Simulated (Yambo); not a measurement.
Input of a Yambo 5.3.0 run:

Contents of bse5.in:

```
optics
bse
bss
rim_cut
em1s
RandQpts= 1000000
RandGvec= 50 RL
Chimod= "HARTREE"
% BndsRnXs
 1 | 36 |
%
NGsBlkXs= 3 Ry
% LongDrXs
 1 | 0 | 0 |
%
BSKmod= "SEX"
BSEmod= "retarded"
BSSmod= "h"
% BSEQptR
 1 | 1 |
%
% BSEBands
 8 | 14 |
%
BSENGexx= 20 Ry
BSENGBlk= 3 Ry
% BEnRange
 0 | 20 | eV
%
% BDmRange
 0.1 | 0.1 | eV
%
BEnSteps= 200
% BLongDir
 1 | 0 | 0 |
%
BSEprop= "abs"
BSHayTrs= -0.02
```

The input scf.in:

```
&CONTROL
  calculation = 'scf'
  prefix = 'pwscf'
  outdir = './tmp'
  pseudo_dir = './pseudo'
/
&SYSTEM
  ibrav = 0
  nat = 2
  ntyp = 2
  ecutwfc = 84
  nbnd = 17
  occupations = 'smearing'
  smearing = 'fd'
  degauss = 0.00367493
  force_symmorphic = .true.
/
&ELECTRONS
  conv_thr = 4d-10
  electron_maxstep = 120
  mixing_beta = 0.5
/
ATOMIC_SPECIES
Bi   208.9804 Bi.upf
O     15.9990 O.upf
CELL_PARAMETERS angstrom
   1.9998985427    1.1546419620    3.1223286876
  -1.9998985427    1.1546419620    3.1223286876
   0.0000000000   -2.3092839240    3.1223286876
ATOMIC_POSITIONS crystal
Bi     0.0072720000    0.0072720000    0.0072720000
O      0.2677280000    0.2677280000    0.2677280000
K_POINTS automatic
10 10 10 0 0 0
```

The input nscf.in:

```
&CONTROL
  calculation = 'nscf'
  prefix = 'pwscf'
  outdir = './tmp'
  pseudo_dir = './pseudo'
/
&SYSTEM
  ibrav = 0
  nat = 2
  ntyp = 2
  ecutwfc = 84
  nbnd = 41
  occupations = 'smearing'
  smearing = 'fd'
  degauss = 0.00367493
  force_symmorphic = .true.
/
&ELECTRONS
  conv_thr = 1d-08
  diago_full_acc = .true.
  diago_thr_init = 1d-06
/
ATOMIC_SPECIES
Bi   208.9804 Bi.upf
O     15.9990 O.upf
CELL_PARAMETERS angstrom
   1.9998985427    1.1546419620    3.1223286876
  -1.9998985427    1.1546419620    3.1223286876
   0.0000000000   -2.3092839240    3.1223286876
ATOMIC_POSITIONS crystal
Bi     0.0072720000    0.0072720000    0.0072720000
O      0.2677280000    0.2677280000    0.2677280000
K_POINTS automatic
10 10 10 0 0 0
```

Potentials or basis: PseudoDojo 0.4.1 SR PBEsol standard.

Launch:

```bash
$ OMP_NUM_THREADS=1 pw.x -in scf.in > scf.out
$ OMP_NUM_THREADS=1 pw.x -in nscf.in > nscf.out
$ cd tmp/pwscf.save; p2y; mv SAVE ../..; cd ../..
$ OMP_NUM_THREADS=1 yambo
$ mkdir -p bse5; ln -s $PWD/bse4/ndb.RIM bse5/
$ OMP_NUM_THREADS=1 yambo -F bse5.in -J bse5 -C bse5_out
```

(1) Estimate the band gap on the k mesh, mean-field level.

Answers

(1) none (metal or under the smearing width).

Caveat: the ground state has no gap, which makes the many-body step unreliable; the transitions start from uncorrected Kohn-Sham levels, so peaks lie too low; exciton energies and binding change strongly with the k mesh and aren't converged on this one; spin-orbit coupling is left out, which moves the levels of the heavy elements; an odd number of electrons without spin polarisation forces a metal; a magnetic or distorted state may lie lower; the mesh is thin for optics, so peaks and dielectric constants aren't converged.

Timing: the Yambo run behind this (2 atoms in its input) needed 2.5 h of wall time on one thread of Arm Neoverse V1. The host was shared with other jobs, which can slow a run. The ground-state run before it isn't counted.
